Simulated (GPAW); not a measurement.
A run of GPAW 26.7.0 is set up as follows.

The input run.py:

```python
from ase.eos import EquationOfState
from ase.io import Trajectory, read
from ase.units import GPa
from gpaw import GPAW, PW, setup_paths

setup_paths.insert(0, '.')

atoms = read('GaN.cif')

traj = Trajectory('eos.traj', 'w')
volumes, energies = [], []
for x in [0.94, 0.96, 0.98, 1.0, 1.02, 1.04, 1.06]:
    a = atoms.copy()
    a.set_cell(atoms.cell * x**(1 / 3), scale_atoms=True)
    calc = GPAW(mode=PW(800),
                xc='GGA_X_B88+GGA_C_P86',
                kpts={'size': (10, 10, 10), 'gamma': True},
                occupations={'name': 'fermi-dirac', 'width': 0.05},
                nbands=11,
                convergence={'density': 1e-05, 'energy': 1e-05},
                maxiter=150,
                txt=f'eos-{x:.2f}.txt')
    a.calc = calc
    energies.append(a.get_potential_energy(force_consistent=True))
    volumes.append(a.get_volume())
    p = -a.get_stress()[:3].mean() / GPa
    calc.write(f'eos-{x:.2f}.gpw')
    traj.write(a)
    print(f'{x:.2f} {volumes[-1]:10.4f} A^3 {energies[-1]:14.6f} eV {p:9.3f} GPa', flush=True)

v0, e0, B = EquationOfState(volumes, energies, eos='birchmurnaghan').fit()
print(f'V0 = {v0:.4f} A^3, E0 = {e0:.6f} eV, B0 = {B / GPa:.2f} GPa')
```

Contents of GaN.cif:

```cif
data_GaN
_cell_length_a 3.18693112
_cell_length_b 3.18693112
_cell_length_c 3.18693112
_cell_angle_alpha 60.00000000
_cell_angle_beta 60.00000000
_cell_angle_gamma 60.00000000
_space_group_name_H-M_alt 'P1'
_space_group_name_Hall 'P 1'
_space_group_IT_number 1
loop_
_space_group_symop_operation_xyz
'x,y,z'
loop_
_atom_site_label
_atom_site_type_symbol
_atom_site_symmetry_multiplicity
_atom_site_Wyckoff_symbol
_atom_site_fract_x
_atom_site_fract_y
_atom_site_fract_z
_atom_site_occupancy
Ga1 Ga 1 a 0.0000000000 0.0000000000 0.0000000000 1
N1 N 1 a 0.2500000000 0.2500000000 0.2500000000 1
```

Potentials or basis: PAW data sets generated in the run's folder for this functional, pw.

Launch:

```console
$ gpaw-setup -f GGA_X_B88+GGA_C_P86 Ga N
$ OMP_NUM_THREADS=1 python run.py
```

Problem. Estimate the equilibrium volume.

Solution. 12.17 Å³/atom (rough: see the caveat).

Problem. Predict the bulk modulus.

Solution. 180 GPa (rough).

Energy against volume, from the lowest point:
```
volume (Å³/atom)  energy (meV/atom)
          10.757             116.91
          10.986              78.78
          11.215              49.31
          11.444              27.45
          11.673              12.38
          11.902               3.32
          12.131               0.00
```

Caveat: the data sets keep Ga 3d, Li 1s and Be 1s frozen, and some such compounds lay over 1.5 % in volume off other programs; the minimum lies near or beyond the end of the volumes run.

Time and hardware: the BP86 equation of state behind this (2 atoms in its input) took 60 s on one thread of AMD EPYC 9R14 (Zen 4). The host was shared, so the time is rough.
